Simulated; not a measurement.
# NaYbSe2 (R-3m): notebook

One crystal, NaYbSe2, is run at these levels: PBE; tasks: single point.

Program: an electronic-structure code. These are calculated values, not measurements. Logs are shortened: lines on timing, memory, paths and dates and some standing lists are left out, and cuts for length are marked.

**1. The structure**

It takes space group R-3m (No. 166, trigonal). Conventional cell: a = 4.057 Å, b = 4.057 Å, c = 20.772 Å, α = 90.00°, β = 90.00°, γ = 120.00°. Yb (site symmetry -3m) has 6 Se at 2.82 Å as nearest neighbours. Around Se (site symmetry 3m) lie 3 Yb at 2.82 Å and 3 Na at 3.01 Å. Na (site symmetry -3m) has 6 Se at 3.01 Å as nearest neighbours.

**2. Single point, PBE, collinear spin, ferromagnetic start**

input.yaml reads:

```yaml
crystal:
  lattice:
    - [2.0284, 1.171097286, 6.924]
    - [-2.0284, 1.171097286, 6.924]
    - [0.0, -2.342194572, 6.924]
  atoms:
    - { symbol: Yb, position: [0.5, 0.5, 0.5], spin: 1.0 }
    - { symbol: Se, position: [0.75762, 0.75762, 0.75762] }
    - { symbol: Se, position: [0.24238, 0.24238, 0.24238] }
    - { symbol: Na, position: [0.0, 0.0, 0.0] }
hamiltonian:
  xc: pbe
  pseudopotentials: { kind: paw }
magnetization:
  spin_polarized: true
kpoints:
  mp_grid: { grid: [8, 8, 8] }
scf:
  occupations: { method: gaussian, width: 0.03 }
output:
  forces: true
  stress: true
  eigenvalues: true
```

Potentials or basis: built-in PAW.

Run with:

```console
$ dft run input.yaml --threads 2 --pin off --max-ram 5632MiB --backend cpu --events-out ev --progress --plain --runs-dir out
```

The program printed:

```text
Warning: where an SCF of this run starts from atoms to list the orders of its open shells, Yb (site 0, from 0) starts with 0.44 μB on its 4f shell and 0.44 μB on its 5d shell, in the place of the 1.00 μB that the deck gives it: its open shells can hold no more by Hund's first rule. To start from spheres of the given moment, type scf.initial_density.shell_occupations: []
Warning: RAYON_NUM_THREADS=2 ignored (pool sized by the plan → 2); use --threads N
basis.fft_grid_basis auto: the FFT boxes are laid along the combinations [[1, 0, -1], [0, 1, -1], [0, 0, 1]] of the cell's own vectors, 4.057, 4.057 and 7.309 Å long. The dense box has 30×30×50 points. Along the cell's own vectors, as sized, it would have 50×50×50, 2.78 times as many. Of the 12 symmetry operations that the crystal satisfies within crystal.symmetry.tolerance (time reversal apart; of a slab, those that keep its plane) the dense box along the cell's own vectors carries 12, and the one as laid loses 8 of those. basis.fft_grid_basis: typed keeps the cell's own vectors: state it where this run's energies or levels are differenced outside the engine with another run's, or held beside a run that keeps those vectors.
Engine: dft, aarch64-unknown-linux-gnu
Pseudopotentials: kind: paw
Pseudopotential: Yb, paw, valence charge 24, recommended cutoff 420 eV (normal), Yb.paw
Pseudopotential: Se, paw, valence charge 16, recommended cutoff 420 eV (normal), Se.paw
Pseudopotential: Na, paw, valence charge 9, recommended cutoff 420 eV (normal), Na.paw
Functional definition: PBE
  parameter kappa = 0.804
  parameter beta = 0.06672455060314922
  exchange = pbe_x(kappa = kappa, mu = beta*pi^2/3)
  correlation = pbe_c(beta = beta)
Crystal: 4 atoms, lattice volume = 98.686 Å³
Basis set: ecut = 420 eV, 1943 PW (Γ), FFT grids on a1−a3, a2−a3, a3, exchange–correlation on 60×60×100 points (8 copies of the dense FFT grid, shifted against one another)
Bands: 40, of which v1, the nominal top of the filled ones, is band 33 counted from 1 (32 counted from 0)
Symmetry: 12 space group operations
Space group: R-3m (ITA 166), of the structure as read, at distance tolerance 4.6e-5 Å
Magnetic group: BNS 166.97 (UNI 1327), of the structure as read, at distance tolerance 4.6e-5 Å
k-points: 65 of 512
Non-local potential: Yb, projectors of the file, l = 0: 3, l = 1: 2, l = 2: 2, l = 3: 3
Non-local potential: Se, projectors of the file, l = 0: 2, l = 1: 2, l = 2: 3, l = 3: 1
Non-local potential: Na, projectors of the file, l = 0: 3, l = 1: 2, l = 2: 1
PAW form: soft (Blöchl's): semilocal exchange-correlation on the pseudo side does not see the compensation charge
PAW one-centre angular grid: Yb, 590 points (default); XC on 64 Gauss nodes
PAW one-centre angular grid: Se, 590 points (default); XC on 64 Gauss nodes
PAW one-centre angular grid: Na, 110 points (default); XC on 64 Gauss nodes
Initial density: superposition of atomic densities (chi_scale 0.1, normalization cell, long waves kept (reshape's long-wave potential 0.11 eV rms))
Starting moments: Σ|m| = 1 μB on 1 of 4 sites
Initial wavefunctions: pseudopotential atomic-orbital guess
Functional: x = pbe(κ = 0.804, μ = 0.2195149727645171), c = pbe(β = 0.06672455060314922)
SCF iter   1: F=—  HF=-26226.198648 eV  |F-HF|=—  |Δ(HF+E_count)|=         —  Δρ=3.12e-2 (↑2.26e-2 ↓3.12e-2)  dr2=2.16e0  dr2_m=1.35e-1  M=0.338 μB ∫|m|=0.340 μB  β_m=0.30  ethr=3.10e-3  ⟨swp⟩=6.0  Hψ=18939  notcnv=0
Mixer restart at iter 1: flushing history
preconditioner: auto → Kerker (q_TF=auto, 2.545 Å⁻¹)  [metal: Δε(μ)=0.004 eV  Ē_g=7.568 eV  σ=0.030 eV  W_gap=0.07  n_scr=28 (ndim 8)  ℏωp=20.1 eV  f_vac=0.017  D(μ)=5.51/eV (n_scr^D=48)]
spin=Collinear: Kerker preconditioning applied to the charge; magnetization (m = ρ↑ − ρ↓) channel mixes plain (no charge-response kernel on spin).
SCF iter   2: F=—  HF=-26225.795384 eV  |F-HF|=—  |Δ(HF+E_count)|=   4.03e-1  Δρ=1.87e-2 (↑1.59e-2 ↓1.87e-2)  dr2=1.10e0  dr2_m=4.34e-2  M=0.382 μB ∫|m|=0.384 μB  β_m=0.51  ethr=3.10e-3  ⟨swp⟩=2.3  Hψ=7015  notcnv=0  defer=290
SCF iter   3: F=—  HF=-26225.579418 eV  |F-HF|=—  |Δ(HF+E_count)|=   2.16e-1  Δρ=1.12e-2 (↑7.18e-3 ↓1.12e-2)  dr2=4.05e-1  dr2_m=9.07e-3  M=0.352 μB ∫|m|=0.355 μB  β_m=0.43  ethr=1.69e-3  ⟨swp⟩=2.7  Hψ=10148  notcnv=0  defer=290
SCF iter   4: F=—  HF=-26225.374219 eV  |F-HF|=—  |Δ(HF+E_count)|=   2.05e-1  Δρ=6.66e-3 (↑4.11e-3 ↓6.66e-3)  dr2=1.63e-1  dr2_m=9.25e-3  M=0.471 μB ∫|m|=0.476 μB  β_m=0.71  ethr=6.24e-4  ⟨swp⟩=3.1  Hψ=11677  notcnv=0  defer=291
SCF iter   5: F=—  HF=-26225.384696 eV  |F-HF|=—  |Δ(HF+E_count)|=   1.05e-2  Δρ=7.17e-3 (↑2.24e-3 ↓7.17e-3)  dr2=1.24e-1  dr2_m=1.13e-2  M=0.562 μB ∫|m|=0.569 μB  β_m=0.86  ethr=2.50e-4  ⟨swp⟩=2.3  Hψ=6974  notcnv=0  defer=281
SCF iter   6: F=—  HF=-26225.385300 eV  |F-HF|=—  |Δ(HF+E_count)|=   6.05e-4  Δρ=1.64e-3 (↑7.80e-4 ↓1.64e-3)  dr2=1.50e-2  dr2_m=6.11e-4  M=0.635 μB ∫|m|=0.644 μB  β_m=0.93  ethr=1.91e-4  ⟨swp⟩=3.3  Hψ=10002  notcnv=0  defer=281
SCF iter   7: F=—  HF=-26225.380400 eV  |F-HF|=—  |Δ(HF+E_count)|=   4.90e-3  Δρ=7.76e-4 (↑3.52e-4 ↓7.76e-4)  dr2=1.43e-3  dr2_m=7.94e-5  M=0.633 μB ∫|m|=0.644 μB  β_m=0.84  ethr=2.30e-5  ⟨swp⟩=2.8  Hψ=11405  notcnv=0  defer=288
SCF iter   8: F=—  HF=-26225.380239 eV  |F-HF|=—  |Δ(HF+E_count)|=   1.61e-4  Δρ=7.31e-4 (↑1.95e-4 ↓7.31e-4)  dr2=7.26e-4  dr2_m=1.27e-4  M=0.631 μB ∫|m|=0.642 μB  β_m=0.92  ethr=2.20e-6  ⟨swp⟩=2.0  Hψ=8672  notcnv=0  defer=288
SCF iter   9: F=—  HF=-26225.381033 eV  |F-HF|=—  |Δ(HF+E_count)|=   7.94e-4  Δρ=2.54e-4 (↑1.28e-4 ↓2.54e-4)  dr2=9.78e-5  dr2_m=2.17e-5  M=0.626 μB ∫|m|=0.637 μB  β_m=0.96  ethr=1.12e-6  ⟨swp⟩=2.1  Hψ=9497  notcnv=0  defer=288
SCF iter  10: F=—  HF=-26225.381085 eV  |F-HF|=—  |Δ(HF+E_count)|=   5.24e-5  Δρ=1.21e-4 (↑5.05e-5 ↓1.21e-4)  dr2=1.56e-5  dr2_m=5.32e-6  M=0.626 μB ∫|m|=0.637 μB  β_m=0.93  ethr=1.50e-7  ⟨swp⟩=3.0  Hψ=11383  notcnv=0  defer=288
SCF iter  11: F=—  HF=-26225.381097 eV  |F-HF|=—  |Δ(HF+E_count)|=   1.20e-5  Δρ=6.68e-5 (↑2.14e-5 ↓6.68e-5)  dr2=2.48e-6  dr2_m=1.54e-6  M=0.627 μB ∫|m|=0.638 μB  β_m=0.97  ethr=2.40e-8  ⟨swp⟩=2.1  Hψ=9413  notcnv=0  defer=288
SCF iter  12: F=—  HF=-26225.381102 eV  |F-HF|=—  |Δ(HF+E_count)|=   4.92e-6  Δρ=2.61e-5 (↑2.61e-5 ↓1.64e-5)  dr2=7.94e-7  dr2_m=2.35e-7  M=0.628 μB ∫|m|=0.639 μB  β_m=0.90  ethr=3.81e-9  ⟨swp⟩=3.0  Hψ=12033  notcnv=0  defer=288
SCF iter  13: F=—  HF=-26225.381102 eV  |F-HF|=—  |Δ(HF+E_count)|=   5.03e-8  Δρ=1.48e-5 (↑6.11e-6 ↓1.48e-5)  dr2=2.50e-7  dr2_m=6.05e-8  M=0.629 μB ∫|m|=0.641 μB  β_m=0.95  ethr=1.22e-9  ⟨swp⟩=2.1  Hψ=9423  notcnv=0  defer=288
SCF iter  14: F=—  HF=-26225.381103 eV  |F-HF|=—  |Δ(HF+E_count)|=   6.48e-7  Δρ=6.98e-6 (↑4.52e-6 ↓6.98e-6)  dr2=1.59e-7  dr2_m=4.84e-9  M=0.630 μB ∫|m|=0.642 μB  β_m=0.98  ethr=3.84e-10  ⟨swp⟩=2.5  Hψ=10510  notcnv=0  defer=288
SCF iter  15: F=—  HF=-26225.381103 eV  |F-HF|=—  |Δ(HF+E_count)|=   3.04e-7  Δρ=3.10e-6 (↑2.01e-6 ↓3.10e-6)  dr2=5.22e-8  dr2_m=2.76e-9  M=0.631 μB ∫|m|=0.642 μB  β_m=0.99  ethr=2.44e-10  ⟨swp⟩=2.6  Hψ=9540  notcnv=0  defer=288
SCF iter  16: F=-26225.381103 eV  HF=-26225.381103 eV  |F-HF|=3.89e-8  |Δ(HF+E_count)|=   4.61e-8  Δρ=3.84e-6 (↑2.06e-6 ↓3.84e-6)  dr2=4.16e-8  dr2_m=1.12e-9  M=0.631 μB ∫|m|=0.642 μB  ethr=8.03e-11  ⟨swp⟩=9.6  Hψ=29581  notcnv=0
SCF 1 converged in 16 iterations: F = -26225.381103 eV  dr2 = 4.16e-8
SCF converged after 16 iterations
Magnetization: 0.6306 μB (32.8153 up, 32.1847 down)
Absolute magnetization: 0.6353 μB (∫|ρ↑−ρ↓|, with the PAW one-centre terms)
Spin contamination: 0.0056 ħ² per cell (⟨S²⟩ above its minimum at these occupations)
Per-site moments (μB) at R_I (Å): [(0.43910618715569755, 1.163755663926024), (0.06558579726565741, 1.1637556639260245), (0.06558579726565761, 1.163755663926024), (0.003522405124761643, 1.2412936063809608)]
Free energy (F): -26225.381103 eV
Harris-Foulkes:  -26225.381103 eV  (|F-HF|=3.89e-8)
Internal energy: -26225.378373 eV  (E = F + TS)
E sigma→0 (E₀):  -26225.379738 eV
Entropy (-TS):   -0.002730 eV (-0.683 meV/atom)
Fermi energy:    7.762436 eV
--- Per-component energies (eV) ---
  E_band       = -970.486329
  E_kinetic    = 724.483637
  E_local      = -13050.154264  (includes V_loc(G=0)·N_el)
  E_nonlocal   = -550.803025
  E_hartree    = 5913.097983
  E_xc         = -417.666232
  E_vxc        = -458.953484  (∫ρ·V_xc dr)
  E_paw        = -11425.230125  (= ΣΔE_a)
  E_vpaw       = 538.764129  (= ΣTr[D̂ρ^β])
  E_aug_tail   = -0.001164  (compensation charges beyond the density's cutoff)
  E_ewald      = -7419.105184
  E_smearing   = -0.002730  (= −TS)
  E_closure    = -0.000000  (closes the sum)
  Σ components = -26225.381103   (vs F -26225.381103, Δ=0.00e0)
--- Forces (eV/Å), atoms counted from 1 ---
  atom   1  Yb     0.00000000     0.00000000     0.00000000
  atom   2  Se     0.00000000    -0.00000000    -0.24409774
  atom   3  Se     0.00000000     0.00000000     0.24409774
  atom   4  Na    -0.00000000     0.00000000     0.00000000
  max |Σ_I F_I| component: 3.37e-19 eV/Å
--- Stress (GPa, compression-positive) ---
        2.268046       0.000000       0.000000
        0.000000       2.268046      -0.000000
        0.000000       0.000000       1.887175
  P = ⅓ Tr σ = 2.1411 GPa (21.411 kbar)
--- Band table (eV; the first three rows and the last of 130) ---
  k-point 0 ↑: bands = ["-43.3814", "-43.1549", "-38.3549", "-38.3549", "-38.3548", "-38.3548", "-38.3493", "-38.3493", "-38.3491", "-38.3491", "-38.3468", "-38.3467", "-15.5844", "-15.4918", "-15.4918", "-15.0728", "-15.0728", "-15.0713", "-4.4152", "-3.5662", "4.1808", "6.4274", "6.4274", "6.6219", "6.7601", "6.7601", "7.1917", "7.1917", "7.1973", "7.2216", "7.9529", "8.1624", "8.1624", "11.0906", "11.9488", "11.9488", "12.0483", "12.8346", "14.1705", "14.1705"]
  k-point 1 ↑: bands = ["-43.3810", "-43.1548", "-38.3549", "-38.3548", "-38.3548", "-38.3548", "-38.3493", "-38.3493", "-38.3491", "-38.3491", "-38.3467", "-38.3467", "-15.5788", "-15.5132", "-15.4961", "-15.0749", "-15.0733", "-15.0710", "-4.3081", "-3.5717", "4.3587", "6.0846", "6.4298", "6.5603", "6.6992", "6.7504", "7.1897", "7.1921", "7.2102", "7.2272", "7.5616", "7.9320", "7.9727", "11.5832", "11.7994", "12.2910", "12.4643", "13.0011", "14.1343", "14.4914"]
  k-point 2 ↑: bands = ["-43.3800", "-43.1547", "-38.3548", "-38.3548", "-38.3547", "-38.3546", "-38.3493", "-38.3493", "-38.3491", "-38.3491", "-38.3467", "-38.3466", "-15.5691", "-15.5603", "-15.5066", "-15.0799", "-15.0744", "-15.0702", "-4.0428", "-3.5771", "4.7863", "5.6523", "5.7366", "6.4270", "6.6941", "6.7154", "7.1443", "7.1784", "7.1824", "7.2177", "7.2403", "7.6309", "7.6613", "11.2566", "12.2712", "12.9992", "13.3488", "13.9184", "14.2681", "14.3667"]
  k-point 64 ↓: bands = ["-43.1983", "-43.1540", "-38.3453", "-38.3453", "-38.3452", "-38.3452", "-38.3395", "-38.3395", "-38.3393", "-38.3393", "-38.3368", "-38.3368", "-15.4644", "-15.3672", "-15.3672", "-15.0722", "-15.0718", "-15.0718", "-4.2216", "-3.6601", "5.0803", "5.9291", "6.5473", "6.5473", "7.0495", "7.0495", "7.4444", "7.4444", "7.4582", "7.5228", "7.7090", "8.2619", "8.2619", "11.5863", "12.0311", "12.0311", "13.0403", "13.9080", "14.3213", "14.3213"]
```

It took 27 s on 2 threads of Arm Neoverse V1, shared host; peak memory 0.67 GiB.

What came out:

```
Free energy            : -26225.3811 eV
Pressure               : 2.1 GPa
Largest force          : 0.244 eV/Å
Band gap on the k mesh : none (metal or under the smearing width)
Net moment             : 0.63 μB per cell
Absolute moment        : 0.64 μB per cell
Site moments           : Yb +0.44; Se +0.07; Na +0.00 μB
```

Forces in eV/Å, atoms in the order of the input:
```
Yb   0.000  0.000  0.000
Se   0.000  0.000 -0.244
Se   0.000  0.000  0.244
Na   0.000  0.000  0.000
```

Stress tensor (GPa, compression positive):
```
2.27 0.00 0.00
0.00 2.27 0.00
0.00 0.00 1.89
```

Caveat: spin-orbit coupling is left out, which moves the levels of the heavy elements; without U or exact exchange the f levels are misplaced, which can close gaps and shift moments and volumes. With open d or f shells a metallic result of PBE can be an artefact of self-interaction; +U or a hybrid may open a gap.

**3. Single point, PBE, collinear spin, ferromagnetic start**

input.yaml, as its differences from that of step 2:

```diff
@@ -18,3 +18,3 @@
 scf:
-  occupations: { method: gaussian, width: 0.03 }
+  occupations: { method: gaussian, width: 0.023 }
 output:
@@ -23 +23,5 @@
   eigenvalues: true
+  write_density: true
+  write_potential: true
+  elf: true
+  volumetric_format: npy
```

Potentials or basis: built-in PAW.

Run with:

```console
$ dft run input.yaml --threads 2 --pin off --max-ram 5632MiB --backend cpu --events-out ev --progress --plain --runs-dir out
```

The program printed:

```text
Warning: where an SCF of this run starts from atoms to list the orders of its open shells, Yb (site 0, from 0) starts with 0.44 μB on its 4f shell and 0.44 μB on its 5d shell, in the place of the 1.00 μB that the deck gives it: its open shells can hold no more by Hund's first rule. To start from spheres of the given moment, type scf.initial_density.shell_occupations: []
Warning: RAYON_NUM_THREADS=2 ignored (pool sized by the plan → 2); use --threads N
[... 94 lines left out ...]
  k-point 2 ↑: bands = ["-43.3814", "-43.1551", "-38.3545", "-38.3545", "-38.3544", "-38.3543", "-38.3490", "-38.3489", "-38.3488", "-38.3487", "-38.3463", "-38.3463", "-15.5701", "-15.5614", "-15.5079", "-15.0803", "-15.0748", "-15.0706", "-4.0430", "-3.5773", "4.7860", "5.6521", "5.7364", "6.4267", "6.6892", "6.7147", "7.1435", "7.1773", "7.1799", "7.2161", "7.2383", "7.6285", "7.6609", "11.2563", "12.2710", "12.9990", "13.3483", "13.9182", "14.2676", "14.3664"]
  k-point 64 ↓: bands = ["-43.1990", "-43.1543", "-38.3448", "-38.3448", "-38.3447", "-38.3447", "-38.3391", "-38.3391", "-38.3389", "-38.3389", "-38.3362", "-38.3362", "-15.4651", "-15.3678", "-15.3678", "-15.0725", "-15.0722", "-15.0722", "-4.2209", "-3.6594", "5.0810", "5.9302", "6.5476", "6.5476", "7.0485", "7.0485", "7.4434", "7.4434", "7.4555", "7.5226", "7.7113", "8.2615", "8.2615", "11.5865", "12.0308", "12.0308", "13.0406", "13.9083", "14.3213", "14.3213"]
```

It took 37 s on 2 threads of Arm Neoverse V1, shared host; peak memory 0.68 GiB.

Results:

```yaml
Free_energy: -26225.3805 eV
Pressure: 2.1 GPa
Largest_force: 0.243 eV/Å
Band_gap_on_the_k_mesh: none (metal or under the smearing width)
Net_moment: 0.63 μB per cell
Absolute_moment: 0.64 μB per cell
Site_moments: Yb +0.44; Se +0.07; Na +0.00 μB
```

Forces on the atoms (eV/Å):
```
Yb   0.000  0.000  0.000
Se   0.000  0.000 -0.243
Se   0.000  0.000  0.243
Na   0.000  0.000  0.000
```

Stress tensor (GPa, compression positive):
```
2.27 0.00 0.00
0.00 2.27 0.00
0.00 0.00 1.88
```

Caveat: spin-orbit coupling is left out, which moves the levels of the heavy elements; without U or exact exchange the f levels are misplaced, which can close gaps and shift moments and volumes.

**4. Single point, PBE, collinear spin, ferromagnetic start**

input.yaml, as its differences from that of step 3:

```diff
@@ -18,3 +18,3 @@
 scf:
-  occupations: { method: gaussian, width: 0.023 }
+  occupations: { method: gaussian, width: 0.024 }
 output:
@@ -23,5 +23 @@
   eigenvalues: true
-  write_density: true
-  write_potential: true
-  elf: true
-  volumetric_format: npy
```

Run with:

```console
$ dft run input.yaml --threads 2 --pin off --max-ram 5632MiB --backend cpu --events-out ev --progress --plain --runs-dir out
```

Run time: 33 s. Hardware: 2 threads of Arm Neoverse V1, shared host; peak memory 0.67 GiB.

The run converged. Its results:

```
Free energy            : -26225.3806 eV
Pressure               : 2.1 GPa
Largest force          : 0.244 eV/Å
Band gap on the k mesh : none (metal or under the smearing width)
Net moment             : 0.63 μB per cell
Absolute moment        : 0.64 μB per cell
Site moments           : Yb +0.44; Se +0.07; Na +0.00 μB
```

Forces on the atoms (eV/Å):
```
Yb   0.000  0.000  0.000
Se   0.000  0.000 -0.244
Se   0.000  0.000  0.244
Na   0.000  0.000  0.000
```

Stress tensor (GPa, compression positive):
```
2.27 0.00 0.00
0.00 2.27 0.00
0.00 0.00 1.88
```

Levels at points of the mesh, in eV from the Fermi level:
Spin up:
```
              k point  band 29  band 30  band 31  band 32  band 33  band 34  band 35  band 36  band 37  band 38
   (0.00, 0.00, 0.00)    -0.57    -0.54     0.19     0.40     0.40     3.33     4.19     4.19     4.29     5.07
  (0.00, 0.00, -0.50)    -0.67    -0.58    -0.51    -0.45    -0.24     3.06     5.70     5.80     6.24     6.41
 (0.00, -0.50, -0.50)    -0.67    -0.58    -0.51    -0.36    -0.30     2.57     4.56     4.78     6.30     6.32
(-0.50, -0.50, -0.50)    -0.57    -0.56    -0.54     0.30     0.30     3.79     4.24     4.24     5.24     6.11
```
Spin down:
```csv
k point,band 29,band 30,band 31,band 32,band 33,band 34,band 35,band 36
"(0.00, 0.00, 0.00)",-0.31,-0.23,0.45,0.58,0.58,3.36,4.21,4.21
"(0.00, 0.00, -0.50)",-0.29,-0.28,-0.20,-0.15,0.01,3.09,5.73,5.83
"(0.00, -0.50, -0.50)",-0.29,-0.28,-0.20,-0.06,-0.04,2.60,4.59,4.82
"(-0.50, -0.50, -0.50)",-0.31,-0.24,-0.05,0.50,0.50,3.82,4.27,4.27
```

Caveat: spin-orbit coupling is left out, which moves the levels of the heavy elements; without U or exact exchange the f levels are misplaced, which can close gaps and shift moments and volumes.

**5. Overview**

| smearing | gap on the mesh (eV) | pressure (GPa) | moment (μB) | largest force (eV/Å) |
| --- | --- | --- | --- | --- |
| gaussian 0.03 eV | none | 2.1 | 0.63 | 0.24 |
| gaussian 0.023 eV | none | 2.1 | 0.63 | 0.24 |
| gaussian 0.024 eV | none | 2.1 | 0.63 | 0.24 |

Alike in all rows: task single point; level PBE; potentials or basis built-in PAW; spin collinear, ferromagnetic start; cell as given; k mesh 8 × 8 × 8; cutoff (eV) 420.

Every run on the cell as given and a fine mesh finds a metal.

Caveats: spin-orbit coupling is left out, which moves the levels of the heavy elements; without U or exact exchange the f levels are misplaced, which can close gaps and shift moments and volumes.

Total energies depend on the potentials used, so only differences within one code and one set of settings carry meaning.
